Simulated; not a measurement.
The calculation used DFT PBE, scalar-relativistic, plane waves, PAW. Settings: cutoff 420 eV, Γ-centred meshes spaced at most about 0.3 Å⁻¹, and about 0.25 Å⁻¹ or finer for metals (2π included), Gaussian smearing. No spin polarisation.

Each guess is relaxed in cell and atoms at zero pressure, on a coarse mesh first where it starts far from rest and then on a converged one. The steps can't lower the symmetry of the start, but it can rise. Energies are static (0 K, no zero-point motion).

Two unrelaxed guesses for ReP₃:

A.

```
CELL_PARAMETERS angstrom
3.01022 0.00000 0.00000
-1.50511 2.60693 0.00000
0.00000 0.00000 9.79054
ATOMIC_POSITIONS crystal
Re 0.66667 0.33333 0.50000
P 0.33333 0.66667 0.00000
P 0.00000 0.00000 0.75601
P 0.00000 0.00000 0.24399
```

B.

```
CELL_PARAMETERS angstrom
2.90340 0.00000 0.00000
-1.45170 2.51442 0.00000
0.00000 0.00000 9.00919
ATOMIC_POSITIONS crystal
Re 0.66667 0.33333 0.00000
P 0.66667 0.33333 0.50000
P 0.33333 0.66667 0.24192
P 0.33333 0.66667 0.75808
```

Task: Do they relax into the same structure? If not, which is lower?

Result: No. A ends lower, by 93 meV/atom. A: P-6m2 at 19.2 Å³/atom → P-6m2 at 13.9 Å³/atom; B: P-6m2 at 16.4 Å³/atom → P-6m2 at 14.4 Å³/atom. Counting P atoms around Re (those within 1.25 times the shortest such distance or 1.15 times the sum of covalent radii), the end of A and the end of B both have Re 6. The end of A holds P–P nets (shortest 2.44 Å); in the end of B the shortest P–P distance is 2.48 Å, near bonding range too. End of A. Conventional cell: a = 3.101 Å, c = 6.689 Å. Re is surrounded by 6 P at 2.46 Å; around P on a site of symmetry -6m2 lie 6 P at 2.44 Å; P on a site of symmetry 3m has 3 P at 2.44 Å and 3 Re at 2.46 Å. End of B. Conventional cell: a = 3.168 Å, c = 6.640 Å. Re is surrounded by 6 P at 2.46 Å; P on a site of symmetry -6m2 is surrounded by 6 P at 2.48 Å; around P on a site of symmetry 3m lie 3 Re at 2.46 Å and 3 P at 2.48 Å.

Ends held by symmetry can be saddle points. Neither end is the lowest form computed: that has space group Pnma (No. 62), is reached from a Materials Project cell and lies 0.40 eV/atom below the better end. Even the lowest of the cells shown lies +0.04 eV/atom against the elements. Spin–orbit coupling, which can matter for Re, is left out. Some structure types and database cells were kept out of the candidates from the start, so a known form may be missing.
